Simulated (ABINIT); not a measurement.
# Si (I4/mmm) in ABINIT: reference runs

Reference runs on Si: the cell as given and a disturbed copy.

All numbers are computed with ABINIT 10.8.3 (patched build); they aren't measurements. Logs are shortened: lines on timing, memory, paths and dates and some standing lists are left out, and cuts for length are marked. The log counts tension as positive stress, the text compression.

## 1. The structure

Symmetry: I4/mmm, No. 139, tetragonal system. The conventional cell has a = 3.254 Å, b = 3.254 Å, c = 2.641 Å, α = 90.00°, β = 90.00°, γ = 90.00°. Si (site symmetry 4/mmm) is surrounded by 10 Si at 2.64 to 2.65 Å.

This isn't the form of Si at room conditions, which is diamond.

## 2. Single point, PBE

Contents of run.abi:

```
# Pseudopotentials
pp_dirpath "./"
pseudos "Si.GGA_PBE-JTH.xml"

# Structure
acell 3*1.0
rprim
    -3.0744236458     3.0744236458     2.4950618107
     3.0744236458    -3.0744236458     2.4950618107
     3.0744236458     3.0744236458    -2.4950618107
ntypat 1
znucl 14
natom 1
typat 1
xcart
     0.0000000000     0.0000000000     0.0000000000

# Plane-wave basis
ecut 15.0
pawecutdg 30.0
pawxcdev 0

# k points
kptopt 1
ngkpt 13 13 13
nshiftk 1
shiftk 0.0 0.0 0.0

# Exchange and correlation
ixc 11

# Bands and occupations
nband 6
occopt 3
tsmear 0.05 eV

# SCF cycle
nstep 100
tolvrs 1.0e-9

# Output
iomode 3
prtwf 0
prtden 0
prteig 0
prtebands 0
```

Potentials or basis: JTH PAW PBE v2.0.

On the command line:

```sh
> abinit run.abi > log 2>&1
```

run.abo:

```text
.Version 10.8.3 of ABINIT
 Symmetries : space group I4/m m m (#139); Bravais tI (body-center tetrag.)
================================================================================
 Values of the parameters that define the memory need of the present run
     intxc =       0    ionmov =       0      iscf =      17    lmnmax =       8
     lnmax =       4     mgfft =      18  mpssoang =       2    mqgrid =    3001
     natom =       1  nloc_mem =       2    nspden =       1   nspinor =       1
    nsppol =       1      nsym =      16    n1xccc =       1    ntypat =       1
    occopt =       3   xclevel =       2
       mpw =         273          nfft =        5832          nkpt =         196
 PAW method is used; the additional fine FFT grid is defined by:
   mgfftf=        27    nfftf =     19683
================================================================================
================================================================================

--------------------------------------------------------------------------------
------------- Echo of variables that govern the present computation ------------
--------------------------------------------------------------------------------
 -outvars: echo values of preprocessed input variables --------
            acell      1.0000000000E+00  1.0000000000E+00  1.0000000000E+00 Bohr
              amu      2.80855000E+01
             ecut      1.50000000E+01 Hartree
                       outvar_i_n : Printing only first  50 k-points.
              ixc          11
                       outvar_i_n : Printing only first  50 k-points.
         kptrlatt       13    0    0      0   13    0      0    0   13
          kptrlen      6.48716071E+01
            natom           1
            nband           6
            ngfft          18      18      18
          ngfftdg          27      27      27
             nkpt         196
            nstep         100
             nsym          16
           ntypat           1
                       prtocc : prtvol=0, do not print more k-points.
           occopt           3
        pawecutdg      3.00000000E+01 Hartree
         pawxcdev           0
           prtden           0
        prtebands           0
           prteig           0
            prtwf           0
            rprim     -3.0744236458E+00  3.0744236458E+00  2.4950618107E+00
                       3.0744236458E+00 -3.0744236458E+00  2.4950618107E+00
                       3.0744236458E+00  3.0744236458E+00 -2.4950618107E+00
          spgroup         139
           tolvrs      1.00000000E-09
           tsmear      1.83746611E-03 Hartree
            typat      1
           useylm           1
                       outvars : Printing only first  50 k-points.
            znucl       14.00000

================================================================================

 chkinp: Checking input parameters for consistency.

================================================================================
== DATASET  1 ==================================================================

--- !DatasetInfo
iteration_state: {dtset: 1, }
dimensions: {natom: 1, nkpt: 196, mband: 6, nsppol: 1, nspinor: 1, nspden: 1, mpw: 273, }
cutoff_energies: {ecut:  15.0, pawecutdg:  30.0, }
electrons: {nelect:   4.00000000E+00, charge:   0.00000000E+00, occopt:   3.00000000E+00, tsmear:   1.83746611E-03, }
meta: {optdriver: 0, ionmov: 0, optcell: 0, iscf: 17, paral_kgb: 0, }
...

 Exchange-correlation functional for the present dataset will be:
  GGA: Perdew-Burke-Ernzerhof functional - ixc=11
  J.P.Perdew, K.Burke, M.Ernzerhof, PRL 77, 3865 (1996)

 Real(R)+Recip(G) space primitive vectors, cartesian coordinates (Bohr,Bohr^-1):
 R(1)= -3.0744236  3.0744236  2.4950618  G(1)=  0.0000000  0.1626321  0.2003958
 R(2)=  3.0744236 -3.0744236  2.4950618  G(2)=  0.1626321  0.0000000  0.2003958
 R(3)=  3.0744236  3.0744236 -2.4950618  G(3)=  0.1626321  0.1626321  0.0000000
 Unit cell volume ucvol=  9.4334103E+01 bohr^3
 Angles (23,13,12)=  1.04343234E+02  1.04343234E+02  1.20300802E+02 degrees

 Coarse grid specifications (used for wave-functions):

 getcut: wavevector=  0.0000  0.0000  0.0000  ngfft=  18  18  18
         ecut(hartree)=     15.000   => boxcut(ratio)=   2.06313

 Fine grid specifications (used for densities):

 getcut: wavevector=  0.0000  0.0000  0.0000  ngfft=  27  27  27
         ecut(hartree)=     30.000   => boxcut(ratio)=   2.10519

--- Pseudopotential description ------------------------------------------------
- pspini: atom type   1  psp file is ./Si.GGA_PBE-JTH.xml
 Pseudopotential format is: paw10
 basis_size (lnmax)=  4 (lmn_size=  8), orbitals=   0   0   1   1
 Spheres core radius: rc_sph= 1.90944987
 Shapefunction is BESSEL type: shapef(r,l)=aa(1,l)*jl(q(1,l)*r)+aa(2,l)*jl(q(2,l)*r)
 Radius for shape functions =  1.60149249
 Compensation charge density is not taken into account in XC energy/potential

   1.89291167E+01                                ecore*ucvol(ha*bohr**3)
--------------------------------------------------------------------------------

================================================================================

--- !BeginCycle
iteration_state: {dtset: 1, }
solver: {iscf: 17, nstep: 100, nline: 4, wfoptalg: 10, }
tolerances: {tolvrs: 1.00E-09, }
...

     iter   Etot(hartree)      deltaE(h)  residm     nres2
 ETOT  1  -3.9331319798151    -3.933E+00 9.224E-01 5.407E-01
 ETOT  2  -3.9684701184000    -3.534E-02 5.979E-02 1.336E-01
 ETOT  3  -3.9681853585152     2.848E-04 2.100E-02 4.012E-02
 ETOT  4  -3.9680887712595     9.659E-05 7.080E-03 5.825E-04
 ETOT  5  -3.9680824712018     6.300E-06 1.631E-03 3.310E-05
 ETOT  6  -3.9680812496932     1.222E-06 8.993E-04 5.705E-08
 ETOT  7  -3.9680812496446     4.868E-11 4.215E-04 1.959E-08
 ETOT  8  -3.9680812497146    -7.007E-11 1.429E-04 1.635E-09
 ETOT  9  -3.9680812496888     2.584E-11 8.015E-05 2.244E-11

 At SCF step    9       nres2   =  2.24E-11 < tolvrs=  1.00E-09 =>converged.

 Cartesian components of stress tensor (hartree/bohr^3)
  sigma(1 1)= -1.52564201E-04  sigma(3 2)=  0.00000000E+00
  sigma(2 2)= -1.52564201E-04  sigma(3 1)=  0.00000000E+00
  sigma(3 3)= -6.27835556E-05  sigma(2 1)=  0.00000000E+00

--- !ResultsGS
iteration_state: {dtset: 1, }
comment   : Summary of ground state results
lattice_vectors:
- [ -3.0744236,   3.0744236,   2.4950618, ]
- [  3.0744236,  -3.0744236,   2.4950618, ]
- [  3.0744236,   3.0744236,  -2.4950618, ]
lattice_lengths: [   5.01293,    5.01293,    5.01293, ]
lattice_angles: [104.343, 104.343, 120.301, ] # degrees, (23, 13, 12)
lattice_volume:   9.4334103E+01
convergence: {deltae:  2.584E-11, res2:  2.244E-11, residm:  8.015E-05, diffor: null, }
etotal    :  -3.96808125E+00
entropy   :   0.00000000E+00
fermie    :   3.60500312E-01
cartesian_stress_tensor: # hartree/bohr^3
- [ -1.52564201E-04,   0.00000000E+00,   0.00000000E+00, ]
- [  0.00000000E+00,  -1.52564201E-04,   0.00000000E+00, ]
- [  0.00000000E+00,   0.00000000E+00,  -6.27835556E-05, ]
pressure_GPa:   3.6081E+00
xred      :
- [  0.0000E+00,   0.0000E+00,   0.0000E+00, Si]
cartesian_forces: # hartree/bohr
- [ -0.00000000E+00,  -0.00000000E+00,  -0.00000000E+00, ]
force_length_stats: {min:   0.00000000E+00, max:   0.00000000E+00, mean:   0.00000000E+00, }
...

 Integrated electronic density in atomic spheres:
 ------------------------------------------------
 Atom  Sphere_radius  Integrated_density
    1        1.90945          1.48280001

================================================================================

 ----iterations are completed or convergence reached----

 Mean square residual over all n,k,spin=   28.702E-08; max=  80.154E-06
 reduced coordinates (array xred) for    1 atoms
       0.000000000000      0.000000000000      0.000000000000
 rms dE/dt=  0.0000E+00; max dE/dt=  0.0000E+00; dE/dt below (all hartree)
    1       0.000000000000      0.000000000000      0.000000000000

 cartesian coordinates (angstrom) at end:
    1      0.00000000000000     0.00000000000000     0.00000000000000

 cartesian forces (hartree/bohr) at end:
    1     -0.00000000000000    -0.00000000000000    -0.00000000000000
 frms,max,avg= 0.0000000E+00 0.0000000E+00   0.000E+00  0.000E+00  0.000E+00 h/b

 cartesian forces (eV/Angstrom) at end:
    1     -0.00000000000000    -0.00000000000000    -0.00000000000000
 frms,max,avg= 0.0000000E+00 0.0000000E+00   0.000E+00  0.000E+00  0.000E+00 e/A
 length scales=  1.000000000000  1.000000000000  1.000000000000 bohr
              =  0.529177210544  0.529177210544  0.529177210544 angstroms
 Fermi (or HOMO) energy (hartree) =   0.36050   Average Vxc (hartree)=  -0.41986
 Eigenvalues (hartree) for nkpt= 196  k points:
 kpt#   1, nband=  6, wtk=  0.00046, kpt=  0.0000  0.0000  0.0000 (reduced coord)
  -0.18117    0.72212    0.73392    0.73392    0.84964    0.87249
      occupation numbers for kpt#   1
   2.00000    0.00000    0.00000    0.00000    0.00000    0.00000
 prteigrs : prtvol=0 or 1, do not print more k-points.

--- !EnergyTerms
iteration_state     : {dtset: 1, }
comment             : Components of total free energy in Hartree
kinetic             :  1.55699270301914E+00
hartree             :  1.87412214584266E-02
xc                  : -2.42528603529669E+00
Ewald energy        : -5.06666338891518E+00
psp_core            :  2.00660377889314E-01
local_psp           : -8.90456630093409E-02
PAW spherical_terms :  1.83670180579098E+00
internal            : -3.96789897906335E+00
'-kT*entropy'       : -1.77684498839196E-04
total_energy        : -3.96807666356219E+00
total_energy_eV     : -1.07976866745854E+02
...

--- !EnergyTermsDC
iteration_state     : {dtset: 1, }
comment             : '"Double-counting" decomposition of free energy'
band_energy         :  5.88055620502011E-01
Ewald energy        : -5.06666338891518E+00
psp_core            :  2.00660377889314E-01
xc_dc               : -6.91580289174788E-01
PAW spherical_terms :  1.00162411450869E+00
internal            : -3.96790356518995E+00
'-kT*entropy'       : -1.77684498839196E-04
total_energy_dc     : -3.96808124968879E+00
total_energy_dc_eV  : -1.07976991540717E+02
...

--- !EnergyTermsWithPAWCore
iteration_state     : {dtset: 1, }
comment             : 'Components of total free energy, including PAW core contributions'
Total energy        : -2.90017238263635E+02
Total energy DC     : -2.90017242849762E+02
Total energy (eV)   : -7.89177108838448E+03
Total energy DC (eV): -7.89177121317935E+03
...

 Cartesian components of stress tensor (hartree/bohr^3)
  sigma(1 1)= -1.52564201E-04  sigma(3 2)=  0.00000000E+00
  sigma(2 2)= -1.52564201E-04  sigma(3 1)=  0.00000000E+00
  sigma(3 3)= -6.27835556E-05  sigma(2 1)=  0.00000000E+00

-Cartesian components of stress tensor (GPa)         [Pressure=  3.6081E+00 GPa]
- sigma(1 1)= -4.48859375E+00  sigma(3 2)=  0.00000000E+00
- sigma(2 2)= -4.48859375E+00  sigma(3 1)=  0.00000000E+00
- sigma(3 3)= -1.84715598E+00  sigma(2 1)=  0.00000000E+00

== END DATASET(S) ==============================================================
================================================================================

 -outvars: echo values of variables after computation  --------
            acell      1.0000000000E+00  1.0000000000E+00  1.0000000000E+00 Bohr
           etotal     -3.9680812497E+00
            fcart     -0.0000000000E+00 -0.0000000000E+00 -0.0000000000E+00
            rprim     -3.0744236458E+00  3.0744236458E+00  2.4950618107E+00
                       3.0744236458E+00 -3.0744236458E+00  2.4950618107E+00
                       3.0744236458E+00  3.0744236458E+00 -2.4950618107E+00
           strten     -1.5256420065E-04 -1.5256420065E-04 -6.2783555564E-05
                       0.0000000000E+00  0.0000000000E+00  0.0000000000E+00
 Calculation completed.
```

It took 6.2 s on 1 thread of Arm Neoverse V2, shared host; peak memory 0.08 GiB.

Results:

* Free energy: -107.9770 eV
* Pressure: 3.6 GPa
* Band gap on the k mesh: none (metal or under the smearing width)
* Valence electrons inside the program's atomic spheres: Si 1.48 (radii [1.0104] Å)

Stress tensor (GPa, compression positive):
```
4.49 0.00 0.00
0.00 4.49 0.00
0.00 0.00 1.85
```

## 3. Single point, PBE (cell strained at random at fixed volume)

Contents of run.abi:

```
# Pseudopotentials
pp_dirpath "./"
pseudos "Si.GGA_PBE-JTH.xml"

# Structure
acell 3*1.0
rprim
    -3.0430165299     3.0596706862     2.4800198742
     3.0581343389    -3.0623692151     2.5019709328
     3.0854692272     3.1048219125    -2.4833439024
ntypat 1
znucl 14
natom 1
typat 1
xred
    -0.0137780000    -0.0156330000    -0.0005400000
chkprim 0
chksymtnons 0
tolsym 1.0e-6

# Plane-wave basis
ecut 15.0
pawecutdg 30.0
pawxcdev 0

# k points
kptopt 1
ngkpt 13 13 13
nshiftk 1
shiftk 0.0 0.0 0.0

# Exchange and correlation
ixc 11

# Bands and occupations
nband 6
occopt 3
tsmear 0.05 eV

# SCF cycle
nstep 100
tolvrs 1.0e-9

# Output
iomode 3
prtwf 0
prtden 0
prteig 0
prtebands 0
enunit 1
```

Potentials or basis: JTH PAW PBE v2.0.

On the command line:

```sh
> abinit run.abi > log 2>&1
```

Run time: 29 s. Hardware: 1 thread of Arm Neoverse V2, shared host; peak memory 0.13 GiB.

The run converged. Its results:

```yaml
Free_energy: -107.9775 eV
Pressure: 3.7 GPa
Band_gap_on_the_k_mesh: none (metal or under the smearing width)
Valence_electrons_inside_the_program's_atomic_spheres: Si 1.49 (radii [1.0104] Å)
```

Stress tensor (GPa, compression positive):
```
 4.44 -0.34  0.70
-0.34  4.32 -0.22
 0.70 -0.22  2.22
```

Levels at points of the mesh, in eV from the Fermi level:
| k point | band 1 | band 2 | band 3 | band 4 | band 5 | band 6 |
| --- | --- | --- | --- | --- | --- | --- |
| (0.00, 0.00, 0.00) | -14.76 | 9.77 | 9.79 | 10.44 | 13.27 | 13.95 |
